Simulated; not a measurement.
Runs of the program on FeSb. It takes space group P6_3/mmc (No. 194, hexagonal). The conventional cell has a = 4.060 Å, b = 4.060 Å, c = 5.130 Å, α = 90.00°, β = 90.00°, γ = 120.00°. Sb (site symmetry -6m2) has 6 Fe at 2.67 Å as nearest neighbours. Fe (site symmetry -3m) is surrounded by 2 Fe at 2.56 Å and 6 Sb at 2.67 Å.

| task | level | cell | k mesh | atoms under strain | gap on the mesh (eV) | pressure (GPa) | moment (μB) | relaxed volume (Å³/atom) |
| --- | --- | --- | --- | --- | --- | --- | --- | --- |
| relaxation of cell and atoms | BLYP+D3(BJ) | relaxed | 8 × 8 × 5 | - | - | 0.0 | 2.22 | 17.00 |
| relaxation of cell and atoms | PBEsol+D3(BJ) | relaxed | 8 × 8 × 5 | - | none | 0.0 | 2.15 | (a) |
| phonons | PBEsol | as given | 6 × 6 × 4 | - | none | - | 3.07 | - |
| relaxation of cell and atoms | BLYP+D4 | relaxed | 8 × 8 × 5 | - | none | 0.0 | 2.26 | 17.28 |
| elastic constants | PBEsol | as given | 6 × 6 × 4 | relaxed | none | -8.9 | 3.07 | - |
| relaxation of cell and atoms | revPBE+D4 | relaxed | 8 × 8 × 5 | - | - | 0.0 | 2.26 | 16.78 |
| relaxation of cell and atoms | PBEsol+D4 | relaxed | 8 × 8 × 5 | - | - | 0.0 | (c) | (b) |

Alike in all rows: potentials or basis built-in PAW; spin collinear, ferromagnetic start; cutoff (eV) 420; smearing fermi-dirac 0.05 eV.

Question: Fill in the values left out.

Answer: (a) 16.16; (b) 16.38; (c) 2.19.

Caveats: only a ferromagnetic start was run, and an antiferromagnetic order may lie lower in energy; the PAW data sets come from PBE, with cores solved anew for the run's functional, which leaves a small shift of forces and pressure; the plane-wave basis is chosen anew once the cell has moved, so the energies of steps on either side of that aren't comparable (some runs); pairwise dispersion overbinds metals, which lowers pressure and volume (some runs); the volume moved by -12 % from the deposited cell, more than functionals usually miss (some runs); the cell is more than 3 GPa from zero pressure, which shifts response properties (some runs); elastic constants of metals need much finer meshes, so these are rough (some runs).

A k mesh can miss the band edges, and the runs leave out spin-orbit coupling on Sb.

A gap of «none» marks a metal or a gap under the smearing width.

Runs at the PBE level aren't shown here.

Wall times: BLYP+D3(BJ) cell relaxation (4 atoms), 23 s; PBEsol+D3(BJ) cell relaxation (4 atoms), 24 s; BLYP+D4 cell relaxation (4 atoms), 25 s; PBEsol+D4 cell relaxation (4 atoms), 29 s; revPBE+D4 cell relaxation (4 atoms), 31 s; PBEsol phonon run, 46 s; PBEsol elastic-constant run (4 atoms), 48 s. They ran on 2 threads of Intel Xeon Platinum 8375C (Ice Lake) or Intel Xeon Platinum 8488C (Sapphire Rapids). Launch command: `dft run input.yaml --threads 2 --pin off --max-ram 5632MiB --backend cpu --events-out ev --progress --plain --runs-dir out`. The times give a sense of scale, and aren't a controlled comparison. The hosts were shared, so the times are rough. The program was a development build.
